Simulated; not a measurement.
## Bi2Pd (Urvantsevite) under changes of volume

One of the cells (24.458 Å³/atom); the others are scaled copies at fixed shape and fractional positions:

```
Bi Pd
1.0
    -1.68100    1.68100    6.49150
     1.68100   -1.68100    6.49150
     1.68100    1.68100   -6.49150
Bi Pd
2 1
Direct
  0.63700 0.63700 0.00000
  0.36300 0.36300 0.00000
  0.00000 0.00000 0.00000
```

| Property | Result |
| --- | --- |
| Program | unnamed code |
| Functional | PBE |
| Potentials or basis | built-in PAW earlier set |
| Cutoff | 600 eV (not typed: the program's choice for these potentials) |
| k mesh | 11 × 11 × 11 |
| Occupations | fermi-dirac, width 0.05 eV |
| Spin | no spin polarisation |

```tsv
volume (Å³/atom)	energy over the lowest point (meV/atom)	pressure (GPa)	largest force (eV/Å)
22.990	65.39	9.7	0.523
23.480	39.57	7.3	0.371
23.969	20.85	5.1	0.234
24.458	?	?	?
24.947	1.71	1.4	0.006
25.436	0.00	-0.2	0.110
25.925	2.80	-1.6	0.204
```

**Question.** What does the run at 24.458 Å³/atom give?

**Answer.** Energy over the lowest point 8.45 meV/atom; pressure 3.1 GPa; largest force 0.108 eV/Å.

Worked out: A Birch-Murnaghan fit of order 3 (a polynomial in V^(-2/3)) to the other rows has its minimum at 25.37 Å³/atom with B0 = V·E''(V) = 78 GPa and B' = 4.8 at fixed shape and positions, which overstates the stiffness. It gives 8.46 meV/atom at 24.458 Å³/atom, against the run's 8.45, and -dE/dV = 3.1 GPa, against 3.1.

Energies are extrapolated to zero smearing.

Run times: 7 timed runs behind this (PBE single point; inputs of 3 atoms) took 19 to 30 s of wall time each (median 21 s), on 2 threads of Arm Neoverse V1. Launch command: `dft run input.yaml --threads 2 --pin off --max-ram 5120MiB --backend cpu --events-out ev --progress --plain --runs-dir out`. The hosts were shared with other jobs. The program was a development build.
